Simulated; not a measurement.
**CdO: from the start to rest**

Wanted: the geometry at rest of CdO (a database structure at a slightly changed volume), relaxing cell and atoms, and its electronic structure there.

Program: an electronic-structure code. Level of theory: DFT, r2SCAN, spin-orbit coupling, plane waves, PAW. These are calculated values, not measurements.

**Experimental background.**

**Q: What are the lattice constant and the bond length?**
A: An X-ray value quoted from earlier work gives $a = 4.695$ Å for the bulk [8]. Films grown by molecular-beam epitaxy (MBE) give $4.6845$ Å on m-plane sapphire, from the 220 reflection, and $4.6915$ Å on c-plane sapphire, from the 111 reflection [3]. Residual strain may explain why these are smaller. In powder at room temperature, Cd K-edge EXAFS finds Cd–O at $2.347 \pm 0.007$ Å and Cd–Cd at $3.329 \pm 0.006$ Å [1]. The first distance matches half the bulk cubic edge.

**Q: How large is the band gap?**
A: Photoemission on an epitaxial (100) film places the valence-band maximum, which lies away from $\Gamma$, $0.90 \pm 0.05$ eV below the minimum of the surface electron gas; the source takes this as the indirect gap [2]. The upper level is thus a surface subband, not the bulk band edge. Tauc plots of room-temperature transmission through MBE films on sapphire were read as indirect gaps of $2$ eV (c-plane) and $2.07$ eV (m-plane) [3]. These are unusually high against the accepted value of roughly $1$ eV, perhaps because weak indirect absorption is hard to isolate in a thin film. The photoemission value is the better guide, since it does not rest on extrapolating that absorption. The direct optical gap from the same transmission study is $2.42$ eV [3]; filling of the conduction band may have widened it.

**Q: What is known of the conduction-band mass?**
A: Angle-resolved photoemission on an MBE film on MgO(001) gives a band-edge mass of about $0.14\,m_0$ for the first subband of the surface accumulation layer [7]. The non-parabolic $k\cdot p$ fit uses a direct gap derived with a model potential, and the source notes that optical measurements give a slightly smaller mass for bulk electrons [7].

**Q: Where do the core levels lie?**
A: For the same type of film, the bulk components lie at $404.26 \pm 0.01$ eV (Cd $3d_{5/2}$) and $528.95 \pm 0.01$ eV (O $1s$) against the Fermi level [7]. The CdO components of an unetched sol-gel film lie at $404.3$ and $528.9$ eV, with C $1s$ set at $284.6$ eV [5]. A sputtered film gives about $404.56$ eV for Cd $3d_{5/2}$ [6]. Energy referencing may account for part of this spread. The Cd $3d$ splitting, free of that choice, is $6.75$ eV [5] or $6.80$ eV [6].

**Q: How does pressure shift the gap of a CdO/MgO superlattice?**
A: For a short-period superlattice on r-plane sapphire, a linear fit to room-temperature absorption gives a direct gap of $2.761 \pm 0.002$ eV at zero pressure, rising by $26 \pm 2$ meV/GPa [4]. These values describe the superlattice and should not be used for bulk CdO.

Sources

[1] "Local structural studies of the cubic Cd1–xCaxO system through Cd K-edge extended X-ray absorption spectroscopic studies" (2012, doi:10.1107/S0909049512018419)
[2] "On the Origin of the Two-Dimensional Electron Gas at the CdO (100) Surface" (2018, arXiv:1809.08057)
[3] "MBE grown preferentially oriented CdMgO alloy on m- and c-plane sapphire substrates" (2023, arXiv:2302.07030)
[4] "Pressure-dependent bandgap study of MBE grown {CdO/MgO} short period SLs using diamond anvil cell" (2024, arXiv:2402.08354)
[5] "High temperature mediated rocksalt to wurtzite phase transformation in cadmium oxide nano-sheets and their theoretical evidence" (2019, arXiv:1904.10735)
[6] "Fabrication of Nanosized Island-Like CdO Crystallites-Decorated TiO2 Rod Nanocomposites via a Combinational Methodology and Their Low-Concentration NO2 Gas-Sensing Behavior" (2017, doi:10.3390/ma10070778)
[7] "Three-dimensional band structure and surface electron accumulation of rs-CdxZn1−xO studied by angle-resolved photoemission spectroscopy" (2019, doi:10.1038/s41598-019-44423-9)
[8] "The Band-Gap Studies of Short-Period CdO/MgO Superlattices" (2021, doi:10.1186/s11671-021-03517-y)

This is context; the session makes no direct comparison.

### 1 Geometry

The structure is cubic, space group Fm-3m (No. 225). Conventional cell: a = 4.717 Å, b = 4.717 Å, c = 4.717 Å, α = 90.00°, β = 90.00°, γ = 90.00°. Around Cd (site symmetry m-3m) lie 6 O at 2.36 Å. O (site symmetry m-3m) has 6 Cd at 2.36 Å as nearest neighbours.

As a file:

```
CELL_PARAMETERS angstrom
0.00000 2.35835 2.35835
2.35835 0.00000 2.35835
2.35835 2.35835 0.00000
ATOMIC_POSITIONS crystal
Cd 0.00000 0.00000 0.00000
O 0.50000 0.50000 0.50000
```

It starts from an earlier solution of the starting cell (checkpoint.read).

### 2 Relaxing

Input file input.yaml:

```yaml
crystal:
  lattice:
    - [0.0, 2.358354, 2.358354]
    - [2.358354, 0.0, 2.358354]
    - [2.358354, 2.358354, 0.0]
  atoms:
    - { symbol: Cd, position: [0.0, 0.0, 0.0] }
    - { symbol: O, position: [0.5, 0.5, 0.5] }
  symmetry: { tolerance: 0.0003 }
kpoints:
  mp_grid: { grid: [9, 9, 9], shift: [0, 0, 0] }
magnetization:
  noncollinear: true
  spin_orbit: true
scf:
  occupations: { method: fermi_dirac }
  lower_state_search: "off"
hamiltonian:
  pseudopotentials: { kind: paw_fr }
  xc: r2scan
basis:
  ecutwfc: 500
  fft_grid_basis: typed
relax:
  max_steps: 40
  cell: { p_target: 0.0 }
  f_tol: 0.03
output:
  forces: true
  stress: true
  eigenvalues: true
  bader: true
  populations: true
  elf: true
  write_potential: true
  volumetric_format: npy
  dos:
    e_range: [-12, 8]
    de: 0.05
    projected: { site_lists: { Cd: [Cd], O: [O] } }
    method: { smearing: { sigma: 0.1, scheme: gaussian } }
checkpoint:
  read: saved_state
```

Command:

```bash
$ dft run input.yaml --threads 2 --pin off --max-ram 3584MiB --backend cpu --events-out ev --progress --plain --runs-dir out
```

What it wrote:

```text
Warning: RAYON_NUM_THREADS=2 ignored (pool sized by the plan → 2); use --threads N
Engine: dft, aarch64-unknown-linux-gnu
Pseudopotentials: kind: paw_fr
Pseudopotential: Cd, paw_fr, valence charge 20, recommended cutoff 500 eV (meta_gga), Cd.paw#standard-fr
Pseudopotential: O, paw_fr, valence charge 6, recommended cutoff 500 eV (meta_gga), O.paw#standard-fr
Functional definition: r2SCAN
  parameter k0 = 0.174
  parameter k1 = 0.065
  parameter a1 = 4.9479
  exchange = r2scan_x(k0 = k0, k1 = k1, a1 = a1)
  correlation = r2scan_c
non-collinear run that drives no moment, with spin-orbit: no starting moment large enough to seed its density (crystal.atoms[].spin), no starting occupations that ask for one, no magnetisation constraint and no magnetic field, so the semilocal B_xc is pinned to zero
Crystal: 2 atoms, lattice volume = 26.234 Å³
Basis set: ecut = 500 eV, 645 PW (Γ), exchange–correlation on 100×100×100 points (64 copies of the dense FFT grid, shifted against one another)
Bands: 34, of which v1, the nominal top of the filled ones, is band 26 counted from 1 (25 counted from 0)
Symmetry: 48 space group operations + 48 with time reversal
Magnetic group: BNS 225.117 (UNI 1619), of the structure as read, at distance tolerance 8.9e-4 Å
k-points: 35 of 729
Projection manifold: j_resolved (fully-relativistic pseudo-atomic orbitals)
Non-local potential: Cd, projectors of the file, l = 0: 3, l = 1: 4, l = 2: 4, l = 3: 2
Non-local potential: O, projectors of the file, l = 0: 2, l = 1: 4, l = 2: 2
PAW form: soft (Blöchl's): semilocal exchange-correlation on the pseudo side does not see the compensation charge
PAW frozen core: Cd, regenerated for the run's functional (the file was generated under x = pbe(κ = 0.804, μ = 0.2195149727645171), c = pbe(β = 0.06672455060314922))
PAW frozen core: O, regenerated for the run's functional (the file was generated under x = pbe(κ = 0.804, μ = 0.2195149727645171), c = pbe(β = 0.06672455060314922))
PAW one-centre angular grid: Cd, 590 points (default); XC on 224 Gauss nodes
PAW one-centre angular grid: O, 302 points (default); XC on 160 Gauss nodes
Initial density: read from a saved state, or passed on in memory by an earlier SCF of this step, an earlier step, the calling program or the single point that the run made first
Initial wavefunctions: pseudopotential atomic-orbital guess
Functional: x = r2scan, c = r2scan; τ floored in thin density (d = 2e-4 eV/Å³)
iter 1 solved again at ethr=3.22e-6 eV; its pass at ethr=3.10e-3 eV (dr2=8.37e-4 eV) is discarded
SCF iter   1: F=-8828.565480 eV  HF=-8828.554918 eV  |F-HF|=1.06e-2  |Δ(HF+E_count)|=         —  Δρ=4.37e-3  dr2=9.10e-4  dr2_τ=8.14e-4  dr2_m=0.00e0 (ungated)  ethr=3.22e-6  |M|=0.00e0 ∫|m|=0.00e0 μB  |m|>n=0.0e0 m-floor=0.0e0 τ_xc=0.0e0  β_m=0.30  ⟨swp⟩=2.0  Hψ=4329  notcnv=0
preconditioner: auto → none  [insulator: Δε(μ)=1.090 eV  Ē_g=16.293 eV  σ=0.100 eV  W_gap=0.97  n_scr=14 (ndim 8)  ℏωp=30.8 eV  f_vac=0.003  D(μ)=0.03/eV (n_scr^D=0)  ε∞_Penn≈4.6]
SCF iter   2: F=-8828.566310 eV  HF=-8828.565094 eV  |F-HF|=1.22e-3  |Δ(HF+E_count)|=   1.02e-2  Δρ=2.90e-3  dr2=2.08e-4  dr2_τ=8.70e-5  dr2_m=0.00e0 (ungated)  ethr=3.22e-6  |M|=0.00e0 ∫|m|=0.00e0 μB  |m|>n=0.0e0 m-floor=0.0e0 τ_xc=0.0e0  β_m=0.41  ⟨swp⟩=2.0  Hψ=1190  notcnv=0
SCF iter   3: F=-8828.566387 eV  HF=-8828.566153 eV  |F-HF|=2.34e-4  |Δ(HF+E_count)|=   1.06e-3  Δρ=1.25e-3  dr2=3.11e-5  dr2_τ=1.63e-5  dr2_m=0.00e0 (ungated)  ethr=8.01e-7  |M|=0.00e0 ∫|m|=0.00e0 μB  |m|>n=0.0e0 m-floor=0.0e0 τ_xc=0.0e0  β_m=0.48  ⟨swp⟩=2.0  Hψ=1191  notcnv=0
SCF iter   4: F=-8828.566393 eV  HF=-8828.566356 eV  |F-HF|=3.64e-5  |Δ(HF+E_count)|=   2.03e-4  Δρ=5.15e-4  dr2=8.07e-6  dr2_τ=3.03e-6  dr2_m=0.00e0 (ungated)  ethr=1.20e-7  |M|=0.00e0 ∫|m|=0.00e0 μB  |m|>n=0.0e0 m-floor=0.0e0 τ_xc=0.0e0  β_m=0.48  ⟨swp⟩=2.0  Hψ=911  notcnv=0
SCF iter   5: F=-8828.566397 eV  HF=-8828.566396 eV  |F-HF|=2.54e-7  |Δ(HF+E_count)|=   4.01e-5  Δρ=2.56e-5  dr2=1.86e-8  dr2_τ=1.04e-8  dr2_m=0.00e0 (ungated)  ethr=3.85e-10  |M|=0.00e0 ∫|m|=0.00e0 μB  |m|>n=0.0e0 m-floor=0.0e0 τ_xc=0.0e0  ⟨swp⟩=5.6  Hψ=3643  notcnv=0
SCF 1 converged in 5 iterations: F = -8828.566397 eV  dr2 = 1.86e-8
relax step   1: F+E_penalty+E_count = -8828.56639663 eV  Δ(F+E_penalty+E_count) = +0.000e0 eV  max|allowed force component| = 2.919e-29 eV/Å  Δτ_max = 0.0000 Å  P = -1.011 GPa  Ω = 26.234 Å³  (5 SCF iters, dr2 threshold 1.00e-7 eV, accepted)
Crystal: 2 atoms, lattice volume = 26.005 Å³
Projection manifold: j_resolved (fully-relativistic pseudo-atomic orbitals)
Initial density: handed on by an earlier stage of this run
Initial wavefunctions: those handed on with the density
iter 1 solved again at ethr=4.89e-7 eV; its pass at ethr=3.10e-3 eV (dr2=1.27e-4 eV) is discarded
SCF iter   1: F=-8828.567048 eV  HF=-8828.565021 eV  |F-HF|=2.03e-3  |Δ(HF+E_count)|=         —  Δρ=5.10e-4  dr2=6.07e-5  dr2_τ=5.83e-4  dr2_m=0.00e0 (ungated)  ethr=4.89e-7  |M|=0.00e0 ∫|m|=0.00e0 μB  |m|>n=0.0e0 m-floor=0.0e0 τ_xc=0.0e0  β_m=0.30  ⟨swp⟩=2.0  Hψ=2788  notcnv=0
preconditioner: auto → none  [insulator: Δε(μ)=1.085 eV  Ē_g=16.402 eV  σ=0.100 eV  W_gap=0.95  n_scr=14 (ndim 8)  ℏωp=30.9 eV  f_vac=0.004  D(μ)=0.03/eV (n_scr^D=0)  ε∞_Penn≈4.5]
SCF iter   2: F=-8828.567079 eV  HF=-8828.567125 eV  |F-HF|=4.53e-5  |Δ(HF+E_count)|=   2.10e-3  Δρ=5.78e-4  dr2=7.86e-5  dr2_τ=1.49e-6  dr2_m=0.00e0 (ungated)  ethr=2.33e-7  |M|=0.00e0 ∫|m|=0.00e0 μB  |m|>n=0.0e0 m-floor=0.0e0 τ_xc=0.0e0  β_m=0.62  ⟨swp⟩=2.0  Hψ=1052  notcnv=0
SCF iter   3: F=-8828.567098 eV  HF=-8828.567114 eV  |F-HF|=1.65e-5  |Δ(HF+E_count)|=   1.02e-5  Δρ=3.59e-4  dr2=2.13e-5  dr2_τ=1.09e-6  dr2_m=0.00e0 (ungated)  ethr=2.33e-7  |M|=0.00e0 ∫|m|=0.00e0 μB  |m|>n=0.0e0 m-floor=0.0e0 τ_xc=0.0e0  β_m=0.55  ⟨swp⟩=2.0  Hψ=911  notcnv=0
SCF iter   4: F=-8828.567106 eV  HF=-8828.567112 eV  |F-HF|=6.01e-6  |Δ(HF+E_count)|=   2.38e-6  Δρ=2.06e-4  dr2=7.53e-6  dr2_τ=1.31e-7  dr2_m=0.00e0 (ungated)  ethr=8.19e-8  |M|=0.00e0 ∫|m|=0.00e0 μB  |m|>n=0.0e0 m-floor=0.0e0 τ_xc=0.0e0  β_m=0.67  ⟨swp⟩=1.0  Hψ=596  notcnv=0
SCF iter   5: F=-8828.567110 eV  HF=-8828.567110 eV  |F-HF|=6.50e-7  |Δ(HF+E_count)|=   1.92e-6  Δρ=5.57e-5  dr2=8.00e-7  dr2_τ=1.80e-8  dr2_m=0.00e0 (ungated)  ethr=2.89e-8  |M|=0.00e0 ∫|m|=0.00e0 μB  |m|>n=0.0e0 m-floor=0.0e0 τ_xc=0.0e0  β_m=0.62  ⟨swp⟩=2.5  Hψ=916  notcnv=0
SCF iter   6: F=-8828.567110 eV  HF=-8828.567110 eV  |F-HF|=2.15e-7  |Δ(HF+E_count)|=   1.08e-7  Δρ=3.65e-5  dr2=2.95e-7  dr2_τ=3.93e-9  dr2_m=0.00e0 (ungated)  ethr=3.08e-9  |M|=0.00e0 ∫|m|=0.00e0 μB  |m|>n=0.0e0 m-floor=0.0e0 τ_xc=0.0e0  β_m=0.81  ⟨swp⟩=1.8  Hψ=801  notcnv=0
SCF iter   7: F=-8828.567110 eV  HF=-8828.567110 eV  |F-HF|=2.07e-8  |Δ(HF+E_count)|=   6.48e-8  Δρ=1.14e-5  dr2=2.95e-8  dr2_τ=3.67e-10  dr2_m=0.00e0 (ungated)  ethr=7.69e-10  |M|=0.00e0 ∫|m|=0.00e0 μB  |m|>n=0.0e0 m-floor=0.0e0 τ_xc=0.0e0  ⟨swp⟩=6.4  Hψ=2921  notcnv=0
SCF 2 converged in 7 iterations: F = -8828.567110 eV  dr2 = 2.95e-8
relax step   2: F+E_penalty+E_count = -8828.56710996 eV  Δ(F+E_penalty+E_count) = -7.133e-4 eV  max|allowed force component| = 1.578e-29 eV/Å  Δτ_max = 0.0000 Å  P = +0.276 GPa  Ω = 26.005 Å³  energy of the carried Pulay correction = +1.813e-4 eV  (7 SCF iters, dr2 threshold 2.00e-7 eV, accepted)
Crystal: 2 atoms, lattice volume = 26.054 Å³
Projection manifold: j_resolved (fully-relativistic pseudo-atomic orbitals)
iter 1 solved again at ethr=2.25e-8 eV; its pass at ethr=3.10e-3 eV (dr2=5.85e-6 eV) is discarded
SCF iter   1: F=-8828.567110 eV  HF=-8828.567018 eV  |F-HF|=9.17e-5  |Δ(HF+E_count)|=         —  Δρ=1.12e-4  dr2=2.91e-6  dr2_τ=2.69e-5  dr2_m=0.00e0 (ungated)  ethr=2.25e-8  |M|=0.00e0 ∫|m|=0.00e0 μB  |m|>n=0.0e0 m-floor=0.0e0 τ_xc=0.0e0  β_m=0.30  ⟨swp⟩=2.0  Hψ=2679  notcnv=0
preconditioner: auto → none  [insulator: Δε(μ)=1.081 eV  Ē_g=16.377 eV  σ=0.100 eV  W_gap=0.95  n_scr=14 (ndim 8)  ℏωp=30.9 eV  f_vac=0.004  D(μ)=0.03/eV (n_scr^D=0)  ε∞_Penn≈4.6]
SCF iter   2: F=-8828.567111 eV  HF=-8828.567113 eV  |F-HF|=2.11e-6  |Δ(HF+E_count)|=   9.50e-5  Δρ=1.24e-4  dr2=3.67e-6  dr2_τ=6.17e-8  dr2_m=0.00e0 (ungated)  ethr=1.12e-8  |M|=0.00e0 ∫|m|=0.00e0 μB  |m|>n=0.0e0 m-floor=0.0e0 τ_xc=0.0e0  β_m=0.65  ⟨swp⟩=2.0  Hψ=1052  notcnv=0
SCF iter   3: F=-8828.567112 eV  HF=-8828.567113 eV  |F-HF|=4.41e-7  |Δ(HF+E_count)|=   5.80e-7  Δρ=6.58e-5  dr2=6.24e-7  dr2_τ=3.66e-8  dr2_m=0.00e0 (ungated)  ethr=1.12e-8  |M|=0.00e0 ∫|m|=0.00e0 μB  |m|>n=0.0e0 m-floor=0.0e0 τ_xc=0.0e0  β_m=0.59  ⟨swp⟩=2.0  Hψ=911  notcnv=0
```

(Part 1 of 2 ends here.)

Run time: the run behind this (2 atoms in its input) needed 31 s of wall time on 2 threads of Arm Neoverse V1. The host was shared, so the time is rough. The program was a development build.
